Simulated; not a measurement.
# Nb (Im-3m): further runs, part 2 of 2

Earlier steps stand in the parts before.

## 3. Single point, PBE

File input.yaml:

```yaml
crystal:
  lattice:
    - [-1.66395, 1.66395, 1.66395]
    - [1.66395, -1.66395, 1.66395]
    - [1.66395, 1.66395, -1.66395]
  atoms:
    - { symbol: Nb, position: [0.0, 0.0, 0.0] }
kpoints:
  mp_grid: { grid: [4, 4, 4] }
scf:
  occupations: { method: fermi_dirac, width: 0.03 }
hamiltonian:
  xc: pbe
  pseudopotentials: { kind: all_electron, lapw: { basis_error: 0.003 } }
output:
  forces: true
  stress: true
  eigenvalues: true
```

Potentials or basis: all-electron LAPW, scalar-relativistic.

Command:

```console
$ dft run input.yaml --threads 1 --pin off --max-ram 3072MiB --backend cpu --events-out ev --progress --plain --runs-dir out
```

What it wrote:

```text
Warning: RAYON_NUM_THREADS=1 ignored (pool sized by the plan → 1); use --threads N
LAPW: plane waves up to 7.098 Å⁻¹, error target 3.0e-3 eV per atom; small_component_spin mean_spin; Nb in spheres of 1.441 Å, 23 of its electrons in bands, Dirac shells [] (how accurate: hamiltonian.pseudopotentials.lapw.basis_error, Limitations)
Engine: dft, x86_64-unknown-linux-gnu
Pseudopotentials: kind: all_electron
Pseudopotential: Nb, LAPW, valence charge 23, lapw/all_electron/scalar/gaussian/Nb, Koelling and Harmon's equation, gaussian nucleus
Functional definition: PBE
  parameter kappa = 0.804
  parameter beta = 0.06672455060314922
  exchange = pbe_x(kappa = kappa, mu = beta*pi^2/3)
  correlation = pbe_c(beta = beta)
Crystal: 1 atoms, lattice volume = 18.428 Å³
[... 30 lines left out ...]
  E_electrostatic = -208246.982234  (all electrons and nuclei)
  E_smearing   = -0.007673  (= −TS)
  E_closure    = 0.000000  (closes the sum)
  E_atoms      = -103935.548123  (free atoms, spherical and without spin; not in F)
  Σ components = -103945.751743   (vs F -103945.751743, Δ=0.00e0)
  Basis errors (estimates in eV, not in F): energy 6.3e-4 per atom: plane waves 5.7e-4 (3.1e-4 summed), levels above the bands 2.2e-131, relativity 5.6e-8, radial functions 6.2e-5, core shells 2.9e-6; eigenvalues (radial functions only) 3.2e-6; not estimated: angular momenta, meshes, grids; target (lapw.basis_error) 3.0e-3; muffin-tin radii Nb 1.441 Å
--- Forces (eV/Å), atoms counted from 1 ---
  atom   1  Nb    -0.00000000     0.00000000     0.00000000
  max |Σ_I F_I| component: 9.86e-31 eV/Å
--- Stress (GPa, compression-positive) ---
        0.732238      -0.000000       0.000000
       -0.000000       0.732238       0.000000
        0.000000       0.000000       0.732238
  P = ⅓ Tr σ = 0.7322 GPa (7.322 kbar)
--- Band table (eV; the first three rows and the last of 8) ---
  k-point 0: bands = ["-172.8041", "-172.8041", "-172.7943", "-172.7943", "-172.7943", "-35.0681", "-10.4197", "-10.4197", "-10.4197", "13.5428", "19.7213", "19.7213", "19.7213", "22.5591", "22.5591", "33.4880"]
  k-point 1: bands = ["-172.8041", "-172.8041", "-172.7943", "-172.7943", "-172.7943", "-34.9575", "-11.0706", "-10.6226", "-10.4249", "15.4444", "18.6272", "19.2768", "21.9633", "22.0541", "22.7063", "33.5802"]
  k-point 2: bands = ["-172.8041", "-172.8041", "-172.7943", "-172.7943", "-172.7943", "-34.8444", "-11.6762", "-10.8181", "-10.4305", "15.7633", "17.7690", "21.5878", "22.5726", "23.2312", "25.5163", "30.9253"]
  k-point 7: bands = ["-172.8041", "-172.8041", "-172.7943", "-172.7943", "-172.7943", "-34.6872", "-11.2831", "-11.2831", "-11.2831", "15.7936", "15.7936", "24.7795", "24.7795", "24.7795", "28.2747", "28.2747"]
```

It took 2.5 s on 1 thread of Intel Xeon at 2.50GHz (Skylake/Cascade Lake), shared host; peak memory 0.22 GiB.

What came out:

* Free energy: -103945.7517 eV
* Pressure: 0.7 GPa
* Band gap on the k mesh: none (metal or under the smearing width)

Caveat: the k mesh is coarse (spacing up to 0.67 Å⁻¹), so the values aren't converged; the k mesh is thin for a metal, which can move the energy by tens of meV per atom.

## 4. Single point, PBE

File input.yaml:

```yaml
crystal:
  lattice:
    - [-1.66395, 1.66395, 1.66395]
    - [1.66395, -1.66395, 1.66395]
    - [1.66395, 1.66395, -1.66395]
  atoms:
    - { symbol: Nb, position: [0.0, 0.0, 0.0] }
kpoints:
  mp_grid: { grid: [11, 11, 11] }
scf:
  occupations: { method: gaussian, width: 0.015 }
hamiltonian:
  xc: pbe
  pseudopotentials: { kind: all_electron, lapw: { basis_error: 0.001 } }
output:
  forces: true
  stress: true
  eigenvalues: true
```

Potentials or basis: all-electron LAPW, scalar-relativistic.

Command:

```console
$ dft run input.yaml --threads 1 --pin off --max-ram 3072MiB --backend cpu --events-out ev --progress --plain --runs-dir out
```

What it wrote:

```text
Warning: RAYON_NUM_THREADS=1 ignored (pool sized by the plan → 1); use --threads N
LAPW: plane waves up to 7.546 Å⁻¹, error target 1.0e-3 eV per atom; small_component_spin mean_spin; Nb in spheres of 1.441 Å, 29 of its electrons in bands, Dirac shells [] (how accurate: hamiltonian.pseudopotentials.lapw.basis_error, Limitations)
[... 8 set-up lines as earlier in the session ...]
Crystal: 1 atoms, lattice volume = 18.428 Å³
Basis set: ecut = 216.95130980514023 eV, 135 PW (Γ), exchange–correlation at level 2
Bands: 19, of which v1, the nominal top of the filled ones, is band 15 counted from 1 (14 counted from 0)
[... 2 set-up lines as earlier in the session ...]
k-points: 56 of 1331
[... 3 set-up lines as earlier in the session ...]
Functional: x = pbe(κ = 0.804, μ = 0.2195149727645171), c = pbe(β = 0.06672455060314922)
iter 1 solved again at ethr=8.18e-4 eV; its pass at ethr=1.00e-1 eV (dr2=2.37e-1 eV) is discarded
SCF iter   1: F=—  HF=-103946.176437 eV  |F-HF|=—  |Δ(HF+E_count)|=         —  Δρ=4.25e-2  dr2=2.38e-1  ethr=8.18e-4  ⟨swp⟩=2.6  Hψ=6541  notcnv=0
preconditioner: auto → none  [insulator: Δε(μ)=0.110 eV  Ē_g=7.725 eV  σ=0.015 eV  W_gap=0.94  n_scr=12 (ndim 8)  ℏωp=19.3 eV  f_vac=0.000  D(μ)=0.42/eV (n_scr^D=0)  ε∞_Penn≈7.3]
iter 2 solved again at ethr=4.39e-5 eV; its pass at ethr=8.18e-4 eV (dr2=1.27e-2 eV) is discarded
SCF iter   2: F=—  HF=-103945.716036 eV  |F-HF|=—  |Δ(HF+E_count)|=   4.60e-1  Δρ=1.09e-2  dr2=1.28e-2  ethr=4.39e-5  ⟨swp⟩=2.0  Hψ=5556  notcnv=0
SCF iter   3: F=—  HF=-103945.707904 eV  |F-HF|=—  |Δ(HF+E_count)|=         —  Δρ=3.84e-3  dr2=1.44e-3  ethr=4.39e-5  ⟨swp⟩=2.0  Hψ=3280  notcnv=0
the basis was enlarged: its passes take 160.6 KiB over the memory plan, 1 of 1 planned eigensolver slots
SCF iter   4: F=—  HF=-103945.708064 eV  |F-HF|=—  |Δ(HF+E_count)|=   1.61e-4  Δρ=4.78e-4  dr2=1.84e-5  ethr=4.97e-6  ⟨swp⟩=2.0  Hψ=3060  notcnv=0
SCF iter   5: F=—  HF=-103945.708085 eV  |F-HF|=—  |Δ(HF+E_count)|=   2.10e-5  Δρ=5.16e-5  dr2=2.60e-7  ethr=6.36e-8  ⟨swp⟩=2.0  Hψ=3047  notcnv=0
SCF iter   6: F=-103945.708086 eV  HF=-103945.708086 eV  |F-HF|=6.98e-10  |Δ(HF+E_count)|=   2.74e-7  Δρ=9.24e-7  dr2=1.03e-10  ethr=8.95e-10  ⟨swp⟩=2.2  Hψ=3058  notcnv=0
SCF 1 converged in 6 iterations: F = -103945.708086 eV  dr2 = 1.03e-10
SCF converged after 6 iterations
Free energy (F): -103945.708086 eV
Harris-Foulkes:  -103945.708086 eV  (|F-HF|=6.98e-10)
Internal energy: -103945.707750 eV  (E = F + TS)
E sigma→0 (E₀):  -103945.707918 eV
Entropy (-TS):   -0.000335 eV (-0.335 meV/atom)
Fermi energy:    19.342994 eV
--- Per-component energies (eV) ---
  E_band       = -3712.296628
  E_kinetic    = 107539.977298
  E_xc         = -3239.813335
  E_electrostatic = -208245.871713  (all electrons and nuclei)
  E_smearing   = -0.000335  (= −TS)
  E_closure    = 0.000000  (closes the sum)
  E_atoms      = -103935.548123  (free atoms, spherical and without spin; not in F)
  Σ components = -103945.708086   (vs F -103945.708086, Δ=0.00e0)
  Basis errors (estimates in eV, not in F): energy 2.4e-4 per atom: plane waves 1.9e-4 (1.0e-4 summed), levels above the bands 0.0e0, relativity 6.3e-8, radial functions 5.0e-5, core shells 9.4e-8; eigenvalues (radial functions only) 2.9e-6; not estimated: angular momenta, meshes, grids; target (lapw.basis_error) 1.0e-3; muffin-tin radii Nb 1.441 Å
--- Forces (eV/Å), atoms counted from 1 ---
  atom   1  Nb    -0.00000000     0.00000000     0.00000000
  max |Σ_I F_I| component: 8.05e-31 eV/Å
--- Stress (GPa, compression-positive) ---
       -1.747796      -0.000000       0.000000
       -0.000000      -1.747796      -0.000000
        0.000000      -0.000000      -1.747796
  P = ⅓ Tr σ = -1.7478 GPa (-17.478 kbar)
--- Band table (eV; the first three rows and the last of 56) ---
  k-point 0: bands = ["-323.1313", "-323.1313", "-323.1313", "-172.7212", "-172.7212", "-172.7066", "-172.7066", "-172.7066", "-34.9763", "-10.3330", "-10.3330", "-10.3330", "13.5459", "19.7731", "19.7731", "19.7731", "22.6083", "22.6083", "33.4867"]
  k-point 1: bands = ["-323.1313", "-323.1313", "-323.1313", "-172.7212", "-172.7212", "-172.7066", "-172.7066", "-172.7066", "-34.9588", "-10.4405", "-10.3659", "-10.3338", "13.8731", "19.5753", "19.7181", "20.0887", "22.3298", "22.6113", "33.7384"]
  k-point 2: bands = ["-323.1313", "-323.1313", "-323.1313", "-172.7212", "-172.7212", "-172.7066", "-172.7066", "-172.7066", "-34.9116", "-10.7219", "-10.4531", "-10.3361", "14.7304", "19.0919", "19.4665", "21.0029", "22.0252", "22.6569", "34.0375"]
  k-point 55: bands = ["-323.1313", "-323.1313", "-323.1313", "-172.7212", "-172.7212", "-172.7066", "-172.7066", "-172.7066", "-34.6001", "-11.2019", "-11.1822", "-11.1822", "15.9046", "15.9551", "24.2630", "24.2630", "24.6951", "27.8489", "29.0544"]
```

It took 9.9 s on 1 thread of Intel Xeon at 2.50GHz (Skylake/Cascade Lake), shared host; peak memory 0.27 GiB.

What came out:

- Free energy: -103945.7081 eV
- Pressure: -1.7 GPa
- Band gap on the k mesh: none (metal or under the smearing width)

## 5. The runs side by side

```tsv
task	level	cell	k mesh	cutoff (eV)	smearing	basis error allowed	mesh quality	gap on the mesh (eV)	pressure (GPa)
relaxation of cell and atoms	RPBE	relaxed	11 × 11 × 11	-	fermi-dirac 0.05 eV	0.001 eV/atom	not flagged	-	0.0
single point	PBE	as given	4 × 4 × 4	192	fermi-dirac 0.03 eV	0.003 eV/atom	coarse	none	0.7
single point	PBE	as given	11 × 11 × 11	217	gaussian 0.015 eV	0.001 eV/atom	not flagged	none	-1.7
```

Alike in all rows: potentials or basis all-electron LAPW, scalar-relativistic; no spin polarisation.

Caveats: some runs use coarse meshes; the k mesh is thin for a metal, which can move the energy by tens of meV per atom (some runs).

Compare energies only between runs with the same functional and basis.
